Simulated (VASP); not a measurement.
Wanted: the native input for a VASP 6.6.1 run.

```yaml
Task: single point
Functional: PBE
Potentials_or_basis: VASP PAW PBE potentials, release 64 (B, P)
Cutoff: 520 eV
k_mesh: 12 × 12 × 6
Occupations: gaussian, width 0.05 eV
Spin: no spin polarisation
Dipole_correction: no
Further_INCAR_settings: ALGO = Fast; EDIFF = 1e-07; NBANDS = 16
```

The structure of BP lies in POSCAR:

```
BP
1.0
    3.0448414325      0.0000000000      0.0000000000
   -1.5224207163      2.8854146413      0.0000000000
    0.0000000000      0.0000000000      5.2900735300
B P
2 2
Direct
    0.6666666667      0.3333333333      0.5004073400
    0.3333333333      0.6666666667      0.0004073400
    0.6666666667      0.3333333333      0.8745926600
    0.3333333333      0.6666666667      0.3745926600
```

Measurements of this composition are mostly on another form, of space group No. 216.

The cell isn't the ideal one: strain -0.0450 x Voigt [1, -1, 0, 0, 0, 0], atoms carried along.

These files were run (other wordings do the same):

INCAR

```
SYSTEM = BP
ALGO = Fast
EDIFF = 1E-7
ENCUT = 520
GGA = PE
ISIF = 2
ISMEAR = 0
LASPH = .True.
LCHARG = .False.
LREAL = .False.
LWAVE = .False.
NBANDS = 16
NELM = 100
PREC = Accurate
SIGMA = 0.05
```

KPOINTS

```
k-points
0
Gamma
  12 12 6
  0 0 0
```

Potentials or basis: VASP PAW PBE potentials, release 64 (B, P).

Run with:

```bash
$ cat potpaw_PBE.64/B/POTCAR potpaw_PBE.64/P/POTCAR > POTCAR
$ mpirun -np 1 vasp_std > vasp.out
```

It gave:

```yaml
Pressure: 2.7 GPa
Largest_force: 0.469 eV/Å
Band_gap_on_the_k_mesh: 0.43 eV, indirect (least direct gap 1.26 eV)
```

It took 93 s on 1 thread of Intel(R) Xeon(R) Platinum 8259CL CPU @ 2.50GHz (Skylake/Cascade Lake) (shared host), peak memory 0.23 GiB.
